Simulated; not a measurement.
# SbAs (R3m): a series of runs

Runs on SbAs. Level: PBE. Tasks: single point.

Everything below comes from runs of the program. Logs are shortened: lines on timing, memory, paths and dates and some standing lists are left out, and cuts for length are marked.

## 1. The structure

The structure is trigonal, space group R3m (No. 160). The conventional cell has a = 4.065 Å, b = 4.065 Å, c = 11.150 Å, α = 90.00°, β = 90.00°, γ = 120.00°. Sb (site symmetry 3m) is surrounded by 3 As at 2.73 Å. Around As (site symmetry 3m) lie 3 Sb at 2.73 Å.

The cell is a database's computed one.

## 2. Single point, PBE

input.yaml

```yaml
crystal:
  lattice:
    - [2.0327141219, 1.1735880455, 3.7165943]
    - [-2.0327141219, 1.1735880455, 3.7165943]
    - [0.0, -2.3471760909, 3.7165943]
  atoms:
    - { symbol: Sb, position: [0.77090159, 0.77090159, 0.77090159] }
    - { symbol: As, position: [0.22910041, 0.22910041, 0.22910041] }
hamiltonian:
  xc: pbe
  pseudopotentials: { kind: paw }
kpoints:
  mp_grid: { grid: [8, 8, 8] }
scf:
  occupations: { method: gaussian, width: 0.013 }
output:
  forces: true
  stress: true
  eigenvalues: true
```

Potentials or basis: built-in PAW.

Run with:

```
$ dft run input.yaml --threads 2 --pin off --max-ram 5632MiB --backend cpu --events-out ev --progress --plain --runs-dir out
```

Log:

```text
Warning: RAYON_NUM_THREADS=2 ignored (pool sized by the plan → 2); use --threads N
Engine: dft, x86_64-unknown-linux-gnu
Pseudopotentials: kind: paw
Pseudopotential: Sb, paw, valence charge 15, recommended cutoff 420 eV (normal), Sb.paw
Pseudopotential: As, paw, valence charge 15, recommended cutoff 420 eV (normal), As.paw
Functional definition: PBE
  parameter kappa = 0.804
  parameter beta = 0.06672455060314922
  exchange = pbe_x(kappa = kappa, mu = beta*pi^2/3)
  correlation = pbe_c(beta = beta)
Crystal: 2 atoms, lattice volume = 53.197 Å³
Basis set: ecut = 420 eV, 1027 PW (Γ), exchange–correlation on 60×60×60 points (8 copies of the dense FFT grid, shifted against one another)
Bands: 19, of which v1, the nominal top of the filled ones, is band 15 counted from 1 (14 counted from 0)
Symmetry: 6 space group operations
Space group: R3m (ITA 160), of the structure as read, at distance tolerance 3.8e-5 Å
k-points: 65 of 512 (time reversal used)
Non-local potential: Sb, projectors of the file, l = 0: 2, l = 1: 2, l = 2: 2, l = 3: 2
Non-local potential: As, projectors of the file, l = 0: 2, l = 1: 2, l = 2: 3, l = 3: 1
PAW form: soft (Blöchl's): semilocal exchange-correlation on the pseudo side does not see the compensation charge
PAW one-centre angular grid: Sb, 590 points (default); XC on 64 Gauss nodes
PAW one-centre angular grid: As, 590 points (default); XC on 64 Gauss nodes
Initial density: superposition of atomic densities (neutral atoms: chi_scale 0, normalization atom), corrected by the library's trained network
Initial wavefunctions: pseudopotential atomic-orbital guess
Functional: x = pbe(κ = 0.804, μ = 0.2195149727645171), c = pbe(β = 0.06672455060314922)
SCF iter   1: F=—  HF=-11340.650556 eV  |F-HF|=—  |Δ(HF+E_count)|=         —  Δρ=1.98e-3  dr2=3.04e-3  ethr=1.77e-3  ⟨swp⟩=6.3  Hψ=6411  notcnv=0
preconditioner: auto → none  [insulator: Δε(μ)=0.126 eV  Ē_g=9.233 eV  σ=0.013 eV  W_gap=0.50  n_scr=14 (ndim 8)  ℏωp=16.1 eV  f_vac=0.006  D(μ)=1.02/eV (n_scr^D=2)  ε∞_Penn≈4.0]
SCF iter   2: F=—  HF=-11340.649226 eV  |F-HF|=—  |Δ(HF+E_count)|=   1.33e-3  Δρ=8.35e-4  dr2=4.87e-4  ethr=1.01e-5  ⟨swp⟩=2.4  Hψ=2746  notcnv=0
SCF iter   3: F=—  HF=-11340.649235 eV  |F-HF|=—  |Δ(HF+E_count)|=   8.82e-6  Δρ=3.47e-4  dr2=7.92e-5  ethr=1.62e-6  ⟨swp⟩=3.0  Hψ=2470  notcnv=0
SCF iter   4: F=—  HF=-11340.649247 eV  |F-HF|=—  |Δ(HF+E_count)|=   1.21e-5  Δρ=7.20e-5  dr2=2.51e-6  ethr=2.64e-7  ⟨swp⟩=2.0  Hψ=1448  notcnv=0
SCF iter   5: F=—  HF=-11340.649248 eV  |F-HF|=—  |Δ(HF+E_count)|=   1.41e-6  Δρ=2.52e-5  dr2=1.50e-7  ethr=8.38e-9  ⟨swp⟩=2.3  Hψ=1656  notcnv=0
SCF iter   6: F=-11340.649249 eV  HF=-11340.649249 eV  |F-HF|=1.79e-9  |Δ(HF+E_count)|=   4.33e-7  Δρ=4.09e-6  dr2=7.86e-9  ethr=3.33e-10  ⟨swp⟩=6.0  Hψ=5709  notcnv=0
SCF 1 converged in 6 iterations: F = -11340.649249 eV  dr2 = 7.86e-9
SCF converged after 6 iterations
Free energy (F): -11340.649249 eV
Harris-Foulkes:  -11340.649249 eV  (|F-HF|=1.79e-9)
Internal energy: -11340.649163 eV  (E = F + TS)
E sigma→0 (E₀):  -11340.649206 eV
Entropy (-TS):   -0.000086 eV (-0.043 meV/atom)
Fermi energy:    10.017808 eV
--- Per-component energies (eV) ---
  E_band       = -414.555011
  E_kinetic    = 308.957416
  E_local      = -3353.298086  (includes V_loc(G=0)·N_el)
  E_nonlocal   = -308.834308
  E_hartree    = 1687.297608
  E_xc         = -217.512633
  E_vxc        = -175.215159  (∫ρ·V_xc dr)
  E_paw        = -6409.564456  (= ΣΔE_a)
  E_vpaw       = -260.762036  (= ΣTr[D̂ρ^β])
  E_aug_tail   = 0.000007  (compensation charges beyond the density's cutoff)
  E_ewald      = -3047.694711
  E_smearing   = -0.000086  (= −TS)
  E_closure    = 0.000000  (closes the sum)
  Σ components = -11340.649249   (vs F -11340.649249, Δ=0.00e0)
--- Forces (eV/Å), atoms counted from 1 ---
  atom   1  Sb    -0.00000000    -0.00000000    -0.16222955
  atom   2  As     0.00000000     0.00000000     0.16223665
  max |Σ_I F_I| component: 7.10e-6 eV/Å
--- Stress (GPa, compression-positive) ---
        1.368465       0.000000      -0.000000
        0.000000       1.368465      -0.000000
        0.000000      -0.000000       0.703904
  P = ⅓ Tr σ = 1.1469 GPa (11.469 kbar)
--- Band table (eV; the first three rows and the last of 65) ---
  k-point 0: bands = ["-26.0393", "-26.0393", "-26.0257", "-26.0257", "-26.0190", "-19.5142", "-19.5142", "-19.4821", "-19.4821", "-19.4748", "-3.6770", "4.3795", "7.6567", "8.0996", "8.0996", "11.7925", "12.7579", "12.7579", "16.0033"]
  k-point 1: bands = ["-26.0393", "-26.0392", "-26.0257", "-26.0257", "-26.0189", "-19.5145", "-19.5130", "-19.4826", "-19.4825", "-19.4739", "-3.4979", "3.7818", "7.6942", "8.0063", "8.1585", "11.8662", "12.3328", "12.4874", "15.1917"]
  k-point 2: bands = ["-26.0391", "-26.0387", "-26.0256", "-26.0256", "-26.0187", "-19.5154", "-19.5099", "-19.4838", "-19.4834", "-19.4718", "-2.9720", "2.4399", "7.5678", "7.8120", "8.5668", "11.1428", "11.6279", "11.8216", "15.3931"]
  k-point 64: bands = ["-26.0392", "-26.0392", "-26.0253", "-26.0253", "-26.0188", "-19.5154", "-19.5154", "-19.4805", "-19.4805", "-19.4731", "-2.4659", "0.7283", "8.4230", "8.4230", "9.3077", "10.6055", "10.6055", "11.4128", "17.1173"]
```

Run time: 10 s. Hardware: 2 threads of Intel Xeon at 2.50GHz (Skylake/Cascade Lake), shared host; peak memory 0.41 GiB.

Results:

```
Free energy            : -11340.6492 eV
Pressure               : 1.1 GPa
Largest force          : 0.162 eV/Å
Band gap on the k mesh : none (metal or under the smearing width)
```

Forces in eV/Å, atoms in the order of the input:
```
Sb   0.000  0.000 -0.162
As   0.000  0.000  0.162
```

Levels at points of the mesh, in eV from the Fermi level:
| k point | band 12 | band 13 | band 14 | band 15 | band 16 | band 17 | band 18 | band 19 |
| --- | --- | --- | --- | --- | --- | --- | --- | --- |
| (0.00, 0.00, 0.00) | -5.64 | -2.36 | -1.92 | -1.92 | 1.77 | 2.74 | 2.74 | 5.99 |
| (0.00, 0.00, -0.50) | -9.95 | -2.44 | -2.42 | -0.56 | -0.31 | 0.37 | 1.00 | 7.74 |
| (0.00, -0.50, -0.50) | -8.67 | -5.55 | -3.91 | -3.77 | 1.51 | 4.89 | 5.82 | 6.53 |
| (-0.50, -0.50, -0.50) | -9.29 | -1.59 | -1.59 | -0.71 | 0.59 | 0.59 | 1.40 | 7.10 |

## 3. Single point, PBE

input.yaml: that of step 2 with these lines changed.

```diff
@@ -14,3 +14,3 @@
 scf:
-  occupations: { method: gaussian, width: 0.013 }
+  occupations: { method: gaussian, width: 0.014 }
 output:
@@ -19 +19,5 @@
   eigenvalues: true
+  write_density: true
+  write_potential: true
+  elf: true
+  volumetric_format: npy
```

Potentials or basis: built-in PAW.

Run with:

```
$ dft run input.yaml --threads 2 --pin off --max-ram 5632MiB --backend cpu --events-out ev --progress --plain --runs-dir out
```

Log:

```text
Warning: RAYON_NUM_THREADS=2 ignored (pool sized by the plan → 2); use --threads N
[... 9 set-up lines as earlier in the session ...]
Crystal: 2 atoms, lattice volume = 53.197 Å³
Basis set: ecut = 420 eV, 1027 PW (Γ), exchange–correlation on 60×60×60 points (8 copies of the dense FFT grid, shifted against one another)
Bands: 19, of which v1, the nominal top of the filled ones, is band 15 counted from 1 (14 counted from 0)
[... 2 set-up lines as earlier in the session ...]
k-points: 65 of 512 (time reversal used)
[... 8 set-up lines as earlier in the session ...]
SCF iter   1: F=—  HF=-11340.650563 eV  |F-HF|=—  |Δ(HF+E_count)|=         —  Δρ=1.98e-3  dr2=3.04e-3  ethr=1.77e-3  ⟨swp⟩=6.3  Hψ=6411  notcnv=0
preconditioner: auto → none  [insulator: Δε(μ)=0.126 eV  Ē_g=9.238 eV  σ=0.014 eV  W_gap=0.50  n_scr=14 (ndim 8)  ℏωp=16.1 eV  f_vac=0.006  D(μ)=0.94/eV (n_scr^D=2)  ε∞_Penn≈4.0]
SCF iter   2: F=—  HF=-11340.649233 eV  |F-HF|=—  |Δ(HF+E_count)|=   1.33e-3  Δρ=8.35e-4  dr2=4.87e-4  ethr=1.01e-5  ⟨swp⟩=2.4  Hψ=2746  notcnv=0
SCF iter   3: F=—  HF=-11340.649242 eV  |F-HF|=—  |Δ(HF+E_count)|=   8.84e-6  Δρ=3.47e-4  dr2=7.92e-5  ethr=1.62e-6  ⟨swp⟩=3.0  Hψ=2461  notcnv=0
SCF iter   4: F=—  HF=-11340.649254 eV  |F-HF|=—  |Δ(HF+E_count)|=   1.20e-5  Δρ=7.20e-5  dr2=2.51e-6  ethr=2.64e-7  ⟨swp⟩=2.0  Hψ=1448  notcnv=0
SCF iter   5: F=—  HF=-11340.649255 eV  |F-HF|=—  |Δ(HF+E_count)|=   1.41e-6  Δρ=2.52e-5  dr2=1.50e-7  ethr=8.38e-9  ⟨swp⟩=2.3  Hψ=1656  notcnv=0
SCF iter   6: F=-11340.649256 eV  HF=-11340.649256 eV  |F-HF|=1.81e-9  |Δ(HF+E_count)|=   4.33e-7  Δρ=4.09e-6  dr2=7.87e-9  ethr=3.33e-10  ⟨swp⟩=9.4  Hψ=9508  notcnv=0
SCF 1 converged in 6 iterations: F = -11340.649256 eV  dr2 = 7.87e-9
SCF converged after 6 iterations
Free energy (F): -11340.649256 eV
Harris-Foulkes:  -11340.649256 eV  (|F-HF|=1.81e-9)
Internal energy: -11340.649163 eV  (E = F + TS)
E sigma→0 (E₀):  -11340.649209 eV
Entropy (-TS):   -0.000093 eV (-0.046 meV/atom)
Fermi energy:    10.017808 eV
--- Per-component energies (eV) ---
  E_band       = -414.555010
  E_kinetic    = 308.957415
  E_local      = -3353.298083  (includes V_loc(G=0)·N_el)
  E_nonlocal   = -308.834307
  E_hartree    = 1687.297605
  E_xc         = -217.512632
  E_vxc        = -175.215159  (∫ρ·V_xc dr)
  E_paw        = -6409.564457  (= ΣΔE_a)
  E_vpaw       = -260.762037  (= ΣTr[D̂ρ^β])
  E_aug_tail   = 0.000007  (compensation charges beyond the density's cutoff)
  E_ewald      = -3047.694711
  E_smearing   = -0.000093  (= −TS)
  E_closure    = -0.000000  (closes the sum)
  Σ components = -11340.649256   (vs F -11340.649256, Δ=0.00e0)
--- Forces (eV/Å), atoms counted from 1 ---
  atom   1  Sb     0.00000000    -0.00000000    -0.16222959
  atom   2  As     0.00000000     0.00000000     0.16223587
  max |Σ_I F_I| component: 6.28e-6 eV/Å
--- Stress (GPa, compression-positive) ---
        1.368463       0.000000      -0.000000
        0.000000       1.368463      -0.000000
       -0.000000      -0.000000       0.703903
  P = ⅓ Tr σ = 1.1469 GPa (11.469 kbar)
--- Band table (eV; the first three rows and the last of 65) ---
  k-point 0: bands = ["-26.0393", "-26.0393", "-26.0257", "-26.0257", "-26.0190", "-19.5142", "-19.5142", "-19.4821", "-19.4821", "-19.4748", "-3.6770", "4.3795", "7.6567", "8.0996", "8.0996", "11.7925", "12.7579", "12.7579", "16.0033"]
  k-point 1: bands = ["-26.0393", "-26.0392", "-26.0257", "-26.0257", "-26.0189", "-19.5145", "-19.5130", "-19.4826", "-19.4825", "-19.4739", "-3.4979", "3.7818", "7.6942", "8.0063", "8.1585", "11.8662", "12.3328", "12.4874", "15.1917"]
  k-point 2: bands = ["-26.0391", "-26.0387", "-26.0256", "-26.0256", "-26.0187", "-19.5154", "-19.5099", "-19.4838", "-19.4834", "-19.4718", "-2.9720", "2.4399", "7.5678", "7.8120", "8.5668", "11.1428", "11.6279", "11.8216", "15.3931"]
  k-point 64: bands = ["-26.0392", "-26.0392", "-26.0253", "-26.0253", "-26.0188", "-19.5154", "-19.5154", "-19.4805", "-19.4805", "-19.4731", "-2.4659", "0.7283", "8.4230", "8.4230", "9.3077", "10.6055", "10.6055", "11.4128", "17.1173"]
```

v_z.tsv:

```text
# z_ang	v_es[eV]	v_tot[eV]
# format = dft-planar-average/11
# xc	pbe
# density_cutoff_ev	1680
# datasets	Sb=:simpson_from_first_knot:soft	As=:simpson_from_first_knot:soft
# lattice	2.032714122	1.173588045	3.716594300
# lattice	-2.032714122	1.173588045	3.716594300
# lattice	0.000000000	-2.347176091	3.716594300
# sites	2
# site	51	0.000000000	0.000000000	8.595385366
# site	33	0.000000000	0.000000000	2.554419834
0.000000	5.770271e0	-4.019578e0
0.146524	6.095096e0	-3.648912e0
0.293048	6.613568e0	-3.128155e0
0.439571	7.244786e0	-2.525698e0
0.586095	7.876508e0	-1.923962e0
0.732619	8.427442e0	-1.378532e0
[... 22 lines left out ...]
4.102667	5.460123e0	-4.530409e0
4.249191	5.602244e0	-4.272700e0
```

Wall time 13 s (2 threads of Intel Xeon at 2.50GHz (Skylake/Cascade Lake), shared host); peak memory 0.42 GiB.

Results:

| Property | Result |
| --- | --- |
| Free energy | -11340.6493 eV |
| Pressure | 1.1 GPa |
| Largest force | 0.162 eV/Å |
| Band gap on the k mesh | none (metal or under the smearing width) |

Forces on the atoms (eV/Å):
```
Sb   0.000  0.000 -0.162
As   0.000  0.000  0.162
```

Spin-orbit coupling is left out, which matters for the levels of Sb.

## 4. Single point, PBE

input.yaml: that of step 3 with these lines changed.

```diff
@@ -14,3 +14,3 @@
 scf:
-  occupations: { method: gaussian, width: 0.014 }
+  occupations: { method: gaussian, width: 0.015 }
 output:
```

Run with:

```
$ dft run input.yaml --threads 2 --pin off --max-ram 5632MiB --backend cpu --events-out ev --progress --plain --runs-dir out
```

Wall time 12 s (2 threads of Intel Xeon at 2.50GHz (Skylake/Cascade Lake), shared host); peak memory 0.42 GiB.

The run converged. Its results:

| Item | Value |
| --- | --- |
| Free energy | -11340.6493 eV |
| Pressure | 1.1 GPa |
| Largest force | 0.162 eV/Å |
| Band gap on the k mesh | none (metal or under the smearing width) |

Forces in eV/Å, atoms in the order of the input:
```
Sb   0.000  0.000 -0.162
As   0.000  0.000  0.162
```

Stress tensor (GPa, compression positive):
```
1.37 0.00 0.00
0.00 1.37 0.00
0.00 0.00 0.70
```

Levels at points of the mesh, in eV from the Fermi level:
| k point | band 12 | band 13 | band 14 | band 15 | band 16 | band 17 | band 18 | band 19 |
| --- | --- | --- | --- | --- | --- | --- | --- | --- |
| (0.00, 0.00, 0.00) | -5.64 | -2.36 | -1.92 | -1.92 | 1.77 | 2.74 | 2.74 | 5.99 |
| (0.00, 0.00, -0.50) | -9.95 | -2.44 | -2.42 | -0.56 | -0.31 | 0.37 | 1.00 | 7.74 |
| (0.00, -0.50, -0.50) | -8.67 | -5.55 | -3.91 | -3.77 | 1.51 | 4.89 | 5.82 | 6.53 |
| (-0.50, -0.50, -0.50) | -9.29 | -1.59 | -1.59 | -0.71 | 0.59 | 0.59 | 1.40 | 7.10 |

## 5. Single point, PBE

input.yaml: that of step 4 with these lines changed.

```diff
@@ -14,3 +14,3 @@
 scf:
-  occupations: { method: gaussian, width: 0.015 }
+  occupations: { method: gaussian, width: 0.016 }
 output:
@@ -19,5 +19 @@
   eigenvalues: true
-  write_density: true
-  write_potential: true
-  elf: true
-  volumetric_format: npy
```

Run with:

```
$ dft run input.yaml --threads 2 --pin off --max-ram 5632MiB --backend cpu --events-out ev --progress --plain --runs-dir out
```

It took 9.7 s on 2 threads of Intel Xeon at 2.50GHz (Skylake/Cascade Lake), shared host; peak memory 0.41 GiB.

The run converged. Its results:

- Free energy: -11340.6493 eV
- Pressure: 1.1 GPa
- Largest force: 0.162 eV/Å
- Band gap on the k mesh: none (metal or under the smearing width)

Forces in eV/Å, atoms in the order of the input:
```
Sb   0.000  0.000 -0.162
As   0.000  0.000  0.162
```

Stress tensor (GPa, compression positive):
```
1.37 0.00 0.00
0.00 1.37 0.00
0.00 0.00 0.70
```

Levels at points of the mesh, in eV from the Fermi level:
```
              k point  band 11  band 12  band 13  band 14  band 15  band 16  band 17  band 18  band 19
   (0.00, 0.00, 0.00)   -13.69    -5.64    -2.36    -1.92    -1.92     1.77     2.74     2.74     5.99
  (0.00, 0.00, -0.50)   -11.53    -9.95    -2.44    -2.42    -0.56    -0.31     0.37     1.00     7.74
 (0.00, -0.50, -0.50)   -11.42    -8.67    -5.55    -3.91    -3.77     1.51     4.89     5.82     6.53
(-0.50, -0.50, -0.50)   -12.48    -9.29    -1.59    -1.59    -0.71     0.59     0.59     1.40     7.10
```

## 6. Single point, PBE

input.yaml: that of step 5 with these lines changed.

```diff
@@ -14,3 +14,3 @@
 scf:
-  occupations: { method: gaussian, width: 0.016 }
+  occupations: { method: gaussian, width: 0.017 }
 output:
```

Potentials or basis: built-in PAW.

Run with:

```
$ dft run input.yaml --threads 2 --pin off --max-ram 5632MiB --backend cpu --events-out ev --progress --plain --runs-dir out
```

It took 12 s on 2 threads of Intel Xeon at 2.50GHz (Skylake/Cascade Lake), shared host; peak memory 0.41 GiB.

Results (log left out):

| Quantity | Value |
| --- | --- |
| Free energy | -11340.6493 eV |
| Pressure | 1.1 GPa |
| Largest force | 0.162 eV/Å |
| Band gap on the k mesh | none (metal or under the smearing width) |

Forces on the atoms (eV/Å):
```
Sb   0.000  0.000 -0.162
As   0.000  0.000  0.162
```

Stress tensor (GPa, compression positive):
```
1.37 0.00 0.00
0.00 1.37 0.00
0.00 0.00 0.70
```

Levels at points of the mesh, in eV from the Fermi level:
| k point | band 13 | band 14 | band 15 | band 16 | band 17 | band 18 |
| --- | --- | --- | --- | --- | --- | --- |
| (0.00, 0.00, 0.00) | -2.36 | -1.92 | -1.92 | 1.77 | 2.74 | 2.74 |
| (0.00, 0.00, -0.50) | -2.44 | -2.42 | -0.56 | -0.31 | 0.37 | 1.00 |
| (0.00, -0.50, -0.50) | -5.55 | -3.91 | -3.77 | 1.51 | 4.89 | 5.82 |
| (-0.50, -0.50, -0.50) | -1.59 | -1.59 | -0.71 | 0.59 | 0.59 | 1.40 |

Spin-orbit coupling is left out, which matters for the levels of Sb.

## 7. Summary

```tsv
smearing	gap on the mesh (eV)	pressure (GPa)	largest force (eV/Å)
gaussian 0.013 eV	none	1.1	0.16
gaussian 0.014 eV	none	1.1	0.16
gaussian 0.015 eV	none	1.1	0.16
gaussian 0.016 eV	none	1.1	0.16
gaussian 0.017 eV	none	1.1	0.16
```

Alike in all rows: task single point; level PBE; potentials or basis built-in PAW; no spin polarisation; cell as given; k mesh 8 × 8 × 8; cutoff (eV) 420.

Every run on the cell as given and a fine mesh finds a metal.

Total energies depend on the potentials used, so only differences within one code and one set of settings carry meaning.
